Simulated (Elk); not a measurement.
The system is AlN.

```
Al N
1.0
     0.00000    2.18399    2.18399
     2.18399    0.00000    2.18399
     2.18399    2.18399    0.00000
Al N
1 1
Direct
  0.00000 0.00000 0.00000
  0.25000 0.25000 0.25000
```

Measurements of this composition are mostly on another form, of space group No. 186.

Base run:

- Program: Elk 11.2.3 (patched build)
- Functional: LDA
- Potentials or basis: APW+lo
- rgkmax: 8
- k mesh: 10 × 10 × 10
- Occupations: fermi-dirac, width 0.05 eV
- Spin: no spin polarisation

Its results: band gap on the k mesh 3.24 eV, indirect (least direct gap 4.23 eV).

The run is repeated on the same cell with these changes: functional from LDA to TB-mBJ. What comes out?

Band gap on the k mesh 4.84 eV, indirect (least direct gap 5.50 eV).

Caveats: some core charge leaks from the spheres; this is a model potential without an energy functional, so only levels have meaning (some runs).

Wall times with 2 atoms in the input: LDA band structure, 40 s; TB-mBJ band structure, 2.1 min. They ran on 4 threads of AMD EPYC 7R43 (Zen 3). The times give a sense of scale, and aren't a controlled comparison. The hosts were shared with other jobs, which can slow a run.
